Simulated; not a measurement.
TbAl2Si2: single point with PBE

TbAl2Si2:

```
Tb Si Al
1.0
     4.18400    0.00000    0.00000
    -2.09200    3.62345    0.00000
     0.00000    0.00000    6.59600
Tb Si Al
1 2 2
Direct
  0.00062 0.99739 0.98872
  0.66364 0.33204 0.74249
  0.32653 0.65740 0.26491
  0.66470 0.33144 0.35386
  0.32443 0.66273 0.65039
```

The cell isn't the ideal one: atoms moved at random, drawn with an rms of 0.05 Å.

```json
{
 "Program": "unnamed code",
 "Task": "single point",
 "Functional": "PBE",
 "Potentials or basis": "built-in PAW",
 "Cutoff": "420 eV (not typed: the program's choice for these potentials)",
 "k mesh": "7 × 7 × 4",
 "Occupations": "fermi-dirac, width 0.05 eV",
 "Spin": "collinear spin, ferromagnetic start",
 "Starting moments": "[6.0, 0.0, 0.0, 0.0, 0.0] μB"
}
```

- Pressure: 1.5 GPa
- Band gap on the k mesh: none (metal or under the smearing width)
- Net moment: 5.66 μB per cell
- Absolute moment: 5.93 μB per cell
- Site moments: Tb +5.74; Si -0.02; Al -0.01 μB

Stress tensor (GPa, compression positive):
```
 1.82  0.26 -0.23
 0.26  1.13 -0.12
-0.22 -0.12  1.63
```

Levels at points of the mesh, in eV from the Fermi level:
Spin up:
```csv
k point,band 16,band 17,band 18,band 19,band 20,band 21,band 22,band 23
"(0.00, 0.00, 0.00)",-2.34,-0.43,-0.23,-0.15,0.57,0.65,0.72,1.15
"(0.00, 0.00, -0.50)",-1.83,-1.76,-1.54,-1.45,-0.13,0.34,0.40,1.47
```
Spin down:
| k point | band 12 | band 13 | band 14 | band 15 | band 16 | band 17 |
| --- | --- | --- | --- | --- | --- | --- |
| (0.00, 0.00, 0.00) | -0.65 | -0.20 | 0.26 | 0.28 | 0.38 | 0.59 |
| (0.00, 0.00, -0.50) | -1.52 | -0.28 | -0.08 | 0.07 | 0.07 | 0.57 |

Run time: 59 s on 2 threads of Arm Neoverse V1, on a shared host, peak memory 0.65 GiB.

Caveat: the magnetic or orbital state may not be the lowest; spin-orbit coupling is left out, which moves the levels of the heavy elements; without U or exact exchange the f levels are misplaced, which can close gaps and shift moments and volumes. The state reached can hang on the start; a lower one may exist.
